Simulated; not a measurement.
Crystal: TaC.

```xyz
2
Lattice="0.0000 2.2230 2.2230 2.2230 0.0000 2.2230 2.2230 2.2230 0.0000" Properties=species:S:1:pos:R:3 pbc="T T T"
Ta    0.0000    0.0000    0.0000
C     2.2230    2.2230    2.2230
```

Base run:

```yaml
Program: an electronic-structure code
Functional: PBEsol
Potentials_or_basis: all-electron LAPW, scalar-relativistic
Cutoff: 330 eV (chosen from the basis error)
Basis_error_allowed: 0.001 eV/atom
k_mesh: 10 × 10 × 10
Occupations: fermi-dirac, width 0.05 eV
Spin: no spin polarisation
Hubbard_terms: Ta d U = 6 eV
```

Its results: pressure 3.3 GPa.

After a change of settings the same cell gave: pressure -1.7 GPa. Which change was it?
A. potentials or basis from all-electron LAPW, scalar-relativistic to all-electron LAPW, non-relativistic; hubbard terms from Ta d U = 6 eV to none
B. hubbard terms from Ta d U = 6 eV to none
C. hubbard terms from Ta d U = 6 eV to Ta d U = 2 eV

B.

Caveats: U is the effective U less J, on atomic orbitals that reach past the spheres (some runs); U without spin polarisation on a metal has little footing (some runs); the U is typed as a test and isn't derived for this compound (some runs).

The runs don't all hold the same shells in valence.

Run times: 9 timed runs behind this (inputs of 2 atoms) took 8.2 to 12 s of wall time each (median 11 s), on one thread of various Arm Neoverse and Intel Xeon processors. Launch command: `dft run input.yaml --threads 1 --pin off --max-ram 3072MiB --backend cpu --events-out ev --progress --plain --runs-dir out`. The hosts were shared, and the program was a development build.
